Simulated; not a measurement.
Ti₂Ga on a mismatched substrate

All numbers below come from DFT PBEsol, scalar-relativistic, plane waves, PAW. Settings: 420 eV cutoff, 12×12×8 k-mesh, Gaussian smearing of 0.10 eV, no spin polarisation.

The relaxed crystal:

```
Ti Ga
1.0
     4.47482    0.00000    0.00000
    -2.23741    3.87530    0.00000
     0.00000    0.00000    5.38638
Ti Ga
4 2
Direct
  0.33333 0.66667 0.75000
  0.66667 0.33333 0.25000
  0.00000 0.00000 0.00000
  0.00000 0.00000 0.50000
  0.33333 0.66667 0.25000
  0.66667 0.33333 0.75000
```

The a-b plane is strained alike in both directions, as on a substrate, while c and the atoms relax within the symmetry that the strain leaves. Stress is positive in compression; energies are free energies at the smearing used, per atom. In a metal the modulus and the response of c depend on the k mesh and the smearing, and in simple metals such as Al they can be off by tens of per cent.

| strain (%) | c (Å) | σ in plane (GPa) | ΔE (meV/atom) |
| --- | --- | --- | --- |
| -6.0 | 5.5872 | 24.36 | 128.19 |
| -4.0 | 5.5130 | 14.91 | 53.98 |
| -2.0 | 5.4462 | 6.82 | 12.76 |
| +0.0 | 5.3864 | 0.00 | 0.00 |
| +2.0 | 5.3304 | -5.60 | 11.29 |
| +4.0 | 5.2826 | -10.29 | 42.88 |
| +6.0 | 5.2472 | -14.29 | 92.16 |

Task: Get the biaxial modulus twice, from the stresses and from the energies of the innermost pair.

Result: From stress: M = −Δσ/Δε = (6.82 − (-5.60)) / 0.040 = 310 GPa. Two in-plane directions each store σε/2, so the energy density is Mε²: M = (mean ΔE)/(V ε²) = 12.03 meV / (15.568 Å³ × 0.020²) × 0.16022 GPa Å³/meV = 309 GPa. The two agree.

Task: How well does Mε², with M from the stresses, predict the outermost points?

Result: 108.6 meV predicted against 128.2 computed at -6.0 %; 108.6 meV predicted against 92.2 computed at +6.0 %. Compression costs more than stretching, the usual sign of bonds that stiffen as they shorten.

Task: How does c respond, and up to what thickness can a film with 1 % or 2 % misfit stay coherent on a thick substrate?

Result: c answers with ε_c = −0.54 ε. In an isotropic solid that ratio is 2ν/(1 − ν), so ν = r/(2 + r) = 0.21. A film of thickness h stores Mε²h per area, 31.0 mJ/m² per nm at 1 %. The Matthews–Blakeslee balance for pure edge misfit dislocations, h = b/(8πf(1 + ν)) × (ln(h/b) + 1), with b taken as the in-plane vector a = 4.47 Å, solved by iteration, gives 5.0 nm at f = 1 % and 1.7 nm at 2 %. This is an isotropic estimate in which the moduli cancel; the real Burgers vector, glide system, anisotropy and slow kinetics can shift it by a factor of a few, mostly upward.

Wall-clock times with 6 atoms in the input, where recorded: PBEsol single point, 14 s on one thread of Intel Xeon Platinum 8488C (Sapphire Rapids); PBEsol cell relaxation (6 runs), 91 s to 2 min each on one thread of Arm Neoverse V1. Launch command: `dft run input.yaml --threads 1 --pin off --max-ram 2560MiB --backend cpu --events-out ev --progress --plain --runs-dir out`. This isn't a like-for-like benchmark. The hosts were shared with other jobs. The program was a development build.
